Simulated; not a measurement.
A crystal relaxed with r2SCAN has space group I4/mmm (No. 139) and a = 3.268 Å, c = 6.734 Å.

| atom | site | x | y | z |
| --- | --- | --- | --- | --- |
| Xx | 2b | 0.5000 | 0.5000 | 0.0000 |
| O | 4e | 0.5000 | 0.5000 | 0.3890 |

With r2SCAN the valence top lies at M–S (0.52 of the way from M) and the conduction bottom at Γ–M (0.68 of the way from Γ), 3.62 eV higher; the smallest vertical gap, at M, is 3.70 eV. With HSE06 the valence top lies at M–S (0.57 of the way from M) and the conduction bottom at M, 5.04 eV higher; the smallest vertical gap, at M, is 5.05 eV. Least and direct gap differ so little that the kind isn't settled. With PBE the valence top lies at M–S (0.60 of the way from M) and the conduction bottom at Γ–M (0.70 of the way from Γ), 3.01 eV higher; the smallest vertical gap, at M, is 3.16 eV. Meshes: r2SCAN 10×10×10, HSE06 8×8×8, PBE 10×10×10. r2SCAN's ε∞ is 3.1 along x and y, 3.3 along z.

Question: Which element is Xx?
A. Sr
B. Mg
C. Ca
D. Be

Answer: C. Xx is Ca: CaO2 (I4/mmm) from a database structure. Around Ca lie 10 O at 2.43–2.62 Å; around O lie 1 O at 1.49 Å and 5 Ca at 2.43–2.62 Å.

No spin polarisation and no zero-point or thermal motion.

Where an edge lies off the special points, it is a point of the mesh or the k point where a search put PBE's edge or least direct gap, reused for the other functionals, whose own edges may lie a little apart; PBE's own value is read along its path and can be a few hundredths of an eV high.

Run times: 8 timed runs behind this (inputs of 3 atoms) took 1.6 to 84 s of wall time each (median 19 s), on 2 threads of Arm Neoverse V2. Of these: PBE band structure, 1.9 s; r2SCAN single point, 3.8 s; PBE relaxation, 15 s; r2SCAN relaxation, 23 s; HSE06 single point, 81 s. The times give a sense of scale, and aren't a controlled comparison. The hosts were shared with other jobs. The program was a development build.
